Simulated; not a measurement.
**CaSe: the effect of functional**

The system is CaSe.

```
Se Ca
1.0
     0.00000    2.97558    2.97558
     2.97558    0.00000    2.97558
     2.97558    2.97558    0.00000
Se Ca
1 1
Direct
  0.50000 0.50000 0.50000
  0.00000 0.00000 0.00000
```

The cell isn't the ideal one: volume scaled by 1.02.

Alike in all runs:

```yaml
Program: an electronic-structure code
Task: single point
Potentials_or_basis: all-electron LAPW, scalar-relativistic
Basis_error_allowed: 0.001 eV/atom
k_mesh: 8 × 8 × 8
Occupations: fermi-dirac, width 0.05 eV
Spin: no spin polarisation
```

```tsv
functional	cutoff	gap on the mesh (eV)	pressure (GPa)
LDA	167 eV (chosen from the basis error)	1.92	-4.0
PBEsol	168 eV (chosen from the basis error)	?	?
r2SCAN	168 eV (chosen from the basis error)	2.54	-0.4
```

Q: What does the run with functional PBEsol give?

A: gap on the mesh 1.98 eV; pressure -2.0 GPa.

A k mesh can miss the band edges.

Wall times with 2 atoms in the input: LDA single point, 5.2 s; PBEsol single point, 5.6 s; r2SCAN single point, 8.3 s. They ran on one thread of Arm Neoverse V1. This isn't a like-for-like benchmark. The hosts were shared with other jobs. The program was a development build.
